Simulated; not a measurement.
Input and command of a plane-wave DFT calculation:

```yaml
crystal:
  lattice:
    - [3.9754087609, 0.0, 0.0]
    - [1.986098734, 3.4440312671, 0.0]
    - [0.0164400351, 0.028333768, 9.864078364]
  atoms:
    - { symbol: In, position: [0.33315194, 0.33416877, 0.8103707] }
    - { symbol: In, position: [0.66684806, 0.66583123, 0.1896293] }
    - { symbol: Se, position: [0.0, 0.0, 0.0] }
    - { symbol: Se, position: [0.3334388, 0.33118431, 0.32365472] }
    - { symbol: Se, position: [0.6665612, 0.66881569, 0.67634528] }
basis:
  ecutwfc: 500
kpoints:
  mp_grid: { grid: [6, 6, 2] }
hamiltonian:
  xc: r2scan
scf:
  occupations: { method: gaussian, width: 0.1 }
output:
  forces: true
  stress: true
  eigenvalues: true
```

```bash
dft run input.yaml --threads 2 --pin off --max-ram 5120MiB --backend cpu --events-out ev --progress --plain --runs-dir out
```

Processor: Arm Neoverse V2, 2 threads, on a host shared with other jobs.

**Question.** Estimate time, memory and problem size.

**Answer.** About 16 s on 2 threads of Arm Neoverse V2 (shared host), peak memory 0.78 GiB. It solves 45 bands at 40 k points (the mesh reduced by the symmetry that the task leaves, which can be less than the crystal's) with about 3431 plane waves, in 7 SCF iterations.